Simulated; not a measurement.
SiO$_{2}$: moving Si off its site

SiO$_{2}$, P3_121, a = 4.948 Å, c = 5.440 Å. The program: PBEsol, PAW, 420 eV, Γ-centred 6×6×4 mesh on 9 atoms, Gaussian smearing 0.05 eV; no spin polarisation.

```yaml
crystal:
  lattice:
    - [4.28475, -2.47374, 0.00005]
    - [4.28475, 2.47374, 0.00005]
    - [0.00006, 0.00000, 5.44050]
  atoms:
    - { symbol: Si, position: [0.47018, 0.00011, 0.16667] }
    - { symbol: Si, position: [0.52961, 0.47039, 0.50000] }
    - { symbol: Si, position: [0.99989, 0.52982, 0.83333] }
    - { symbol: O, position: [0.26693, 0.58758, 0.71454] }
    - { symbol: O, position: [0.85442, 0.41260, 0.61880] }
    - { symbol: O, position: [0.58740, 0.14558, 0.38120] }
    - { symbol: O, position: [0.14535, 0.26716, 0.04790] }
    - { symbol: O, position: [0.41242, 0.73307, 0.28546] }
    - { symbol: O, position: [0.73284, 0.85465, 0.95210] }
```

Atom 1 (Si) moves by x along the unit vector (0.000, 1.000, 0.000), with its periodic images; all else is held. y is the free energy of the cell over the start, F the force along the path summed over the moved atoms.

```tsv
x (Å)	y (meV)	F (eV/Å)
-0.200	?	?
-0.160	501.2	5.94
-0.120	289.5	4.63
-0.080	132.3	3.21
-0.040	34.0	1.68
0.000	0.0	0.00
0.080	150.2	-3.89
0.120	350.6	-6.17
0.160	647.8	-8.74
0.200	1054.3	-11.64
```

Fit y = c2 x² + c3 x³ + c4 x⁴ to the energies of the other rows, give the force constant, and predict energy and force of the missing row.

Least squares on the rows shown. y = 21894 x² + 17903 x³ + 21919 x⁴. The force constant is 2 c2 = 43.8 eV/Å² (for all images moving together, not for a lone atom). The force −dy/dx at the missing row is 7.31 eV/Å (computed 7.16). At x = -0.200 the fit asked for gives 767.6 meV. The run gave 763.4 meV, so the fit is 4.2 meV too high, a small miss on the scale of the series.

Cost: 10 runs of about 7.4 core-minutes in all, on Intel Xeon Processor @ 2.50GHz (Skylake/Cascade Lake) (shared hosts).